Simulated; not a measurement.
## GaAs with Bi replacing As — gradients around a point defect

Defect: Bi replacing As, neutral cell, 54 atoms; a supercell of GaAs (zinc blende type, F-43m) built from a COD entry, with the ions relaxed around the defect (PBE).

Space group F-43m (No. 216); a = 16.9611 Å.

| site | Wyckoff | site symmetry | x | y | z |
| --- | --- | --- | --- | --- | --- |
| Ga1 | 16e | .3m | 0.4109 | 0.0891 | 0.4109 |
| Ga3 | 24g | 2.mm | 0.7500 | 0.0833 | 0.7500 |
| Ga5 | 48h | ..m | 0.7502 | 0.9168 | 0.5832 |
| Ga14 | 4d | -43m | 0.7500 | 0.7500 | 0.7500 |
| Ga18 | 16e | .3m | 0.0834 | 0.5834 | 0.9166 |
| Bi | 4a | -43m | 0.5000 | 0.0000 | 0.5000 |
| As29 | 48h | ..m | 0.6680 | 0.9997 | 0.6680 |
| As32 | 16e | .3m | 0.8334 | 0.8334 | 0.6666 |
| As36 | 16e | .3m | 0.1668 | 0.6668 | 0.8332 |
| As42 | 24f | 2.mm | 0.0000 | 0.6665 | 0.0000 |

One atom of each set is listed; the run and its k-mesh use a cell of 54 atoms with edges of 11.99, 11.99, 11.99 Å.

Computed with an electronic-structure code: DFT, PBE, plane waves and PAW (field gradients read without the response of the frozen cores, which leaves them typically 4 to 6 % off), scalar-relativistic, 420 eV cutoff, Γ-centred 3×3×3 k-points, Fermi–Dirac smearing 0.01 eV.

C_Q = eQV_zz/h, which is 24.18 MHz for Q = 1 b and V_zz = 10²¹ V/m²; η = (V_xx − V_yy)/V_zz.

Moments used: Q(209Bi) = -516.0 mb; Q(69Ga) = 171.0 mb; Q(75As) = 311.0 mb.

(1) What gradients do the nuclei at and around the defect feel?

Results:

(1) The run is not spin-polarised.

```tsv
site	atoms alike	distance (Å)	V_zz (10²¹ V/m²)	η	C_Q (MHz)
Bi	1	0.00	0.00	–	0
Ga1	4	2.62	0.41	0.00	1.68
As29	12	4.03	-2.01	0.10	-15.1
Ga5	12	4.69	0.18	0.85	0.739
As42	6	5.66	-0.033	0.72	-0.250
Ga3	6	6.16	0.81	0.20	3.33
As32	4	6.92	0.073	0.00	0.549
As36	4	6.92	0.27	0.00	2.06
Ga18	4	7.34	-0.099	0.00	-0.411
Ga14	1	7.34	0.00	–	0
```

In the pure host every site is cubic and has no gradient, so all of these come from the defect and its images; values under about 0.05 can also be noise of the relaxation.

The impurity has 4 Ga at 2.62 Å.

The defect repeats with the cell of 54 atoms, so it feels its images. Ga3, As32, As36, Ga18 and Ga14 lie about as near to a second image as to the first, so V_zz and η there (zeros too) aren't those beside a lone defect. The relaxation keeps the site symmetry -43m of the start, so the impurity can't leave its site; a start off the site could end lower. With a gap of 0.4 eV on this mesh, small gradients can still move by 0.1 × 10²¹ V/m² or more as the k-mesh gets denser.

Timing: the run behind this (54 atoms in its input) took 2.8 min on 4 threads of Intel Xeon 6975P-C (Granite Rapids), with a peak memory of 5.5 GiB. Command: `dft run input.yaml --threads 4 --pin off --max-ram 8192MiB --backend cpu --events-out ev --progress --plain --runs-dir out`. The machine was shared, so the time is rough. The program was a development build.
